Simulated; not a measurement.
InP (P6_3mc) from a database structure, relaxed with r2SCAN in a plane-wave code. It is hexagonal, P6_3mc (No. 186); a = 4.170 Å, c = 6.845 Å in the conventional setting, 25.77 Å³ an atom. In is surrounded by 4 P at 2.56 Å; P is surrounded by 4 In at 2.56 Å.

The axes x, y and z are those of this cell:
```xyz
4
Lattice="4.1704 0.0000 0.0000 -2.0852 3.6116 0.0000 0.0000 0.0000 6.8447" Properties=species:S:1:pos:R:3 pbc="T T T"
In    2.0852    1.2039    3.4240
In    0.0000    2.4078    0.0017
P     2.0852    1.2039    5.9875
P     0.0000    2.4078    2.5651
```

Unstrained: PBE gives a direct gap of 0.647 eV at Γ. r2SCAN gives a direct gap of 1.096 eV at Γ. The HSE06 gap is direct at Γ: 1.418 eV. Meshes: PBE 12×12×4, r2SCAN 12×12×4, HSE06 6×6×4. Strains are changes of length per length. After each strain the atoms were relaxed again with r2SCAN within the symmetry that the strain leaves, so tilts or polar shifts that break it weren't tested; points keep the names that they have in the unstrained zone. The values are computed, spin-unpolarised, and not measurements.

(1) Apply isotropic -2.04 % on every length. How far does the gap move, against the unstrained cell?

(2) Apply uniaxial -0.35 % along x, other directions held. How far does the gap move, against the unstrained cell?

(3) Apply isotropic -0.34 % on every length. How far does the gap move, against the unstrained cell?

(4) Estimate what epitaxial +5.36 % in the xy plane, free normal strain -2.64 % does to the gap.

(5) Order the strained cells by their HSE06 gap, smallest first.
A. uniaxial -0.35 % along x, other directions held
B. isotropic -0.34 % on every length
C. epitaxial +5.36 % in the xy plane
D. isotropic -2.04 % on every length

## Answers

(1) PBE: the gap goes from 0.647 to 0.994 eV (+0.347 eV); with r2SCAN the top three valence levels at Γ, grouped 2+1 from the top over 108 meV, become 2+1 over 123 meV. r2SCAN: the gap goes from 1.096 to 1.466 eV (+0.370 eV). HSE06: the gap goes from 1.418 to 1.803 eV (+0.385 eV). The r2SCAN energy rises by 21.7 meV an atom.

(2) PBE: the gap goes from 0.647 to 0.651 eV (+0.004 eV); with r2SCAN the top three valence levels at Γ, grouped 2+1 from the top over 108 meV, become 1+1+1 over 129 meV. r2SCAN: the gap goes from 1.096 to 1.100 eV (+0.004 eV). HSE06: the gap goes from 1.418 to 1.423 eV (+0.005 eV). The r2SCAN energy rises by 0.1 meV an atom.

(3) PBE: the gap goes from 0.647 to 0.704 eV (+0.057 eV). r2SCAN: the gap goes from 1.096 to 1.157 eV (+0.061 eV). HSE06: the gap goes from 1.418 to 1.482 eV (+0.064 eV). The r2SCAN energy rises by 0.5 meV an atom.

(4) PBE: the gap goes from 0.647 to 0.144 eV (-0.503 eV); it turns from direct (Γ) to indirect ((-0.023, 0.003, 0) → Γ); least and direct gap lie within 0.04 eV, so its kind isn't settled; so small a gap is at the limit of these settings; with r2SCAN the top three valence levels at Γ, grouped 2+1 from the top over 108 meV, become 1+2 over 201 meV. r2SCAN: the gap goes from 1.096 to 0.530 eV (-0.566 eV). HSE06: the gap goes from 1.418 to 0.828 eV (-0.590 eV). The r2SCAN energy rises by 61.6 meV an atom.

(5) C (0.83 eV), A (1.42 eV), B (1.48 eV), D (1.80 eV).

No spin-orbit coupling is included; it can move band edges with weight on the heavy atoms by tenths of an eV.

Coordinates of k points refer to the reciprocal vectors of the primitive cell of the runs.

The meshes of the hybrids are coarse, so their gaps aren't converged to the digits shown.

The splittings at Γ are without spin-orbit coupling, which regroups them where it is of like size or larger.

Wall times with 4 atoms in the input: PBE single point (5 runs), 1.1 to 2.5 s each; r2SCAN single point (5 runs), 2.5 to 6.3 s each; HSE06 single point (5 runs), 36 to 48 s each. They ran on 4 threads of AMD EPYC 9R45 (Zen 5). Launch command: `dft run input.yaml --threads 4 --pin off --max-ram 4608MiB --backend cpu --events-out ev --progress --plain --runs-dir out`. Each time covers all that its run computed. The hosts were shared, so the times are rough. The program was a development build.
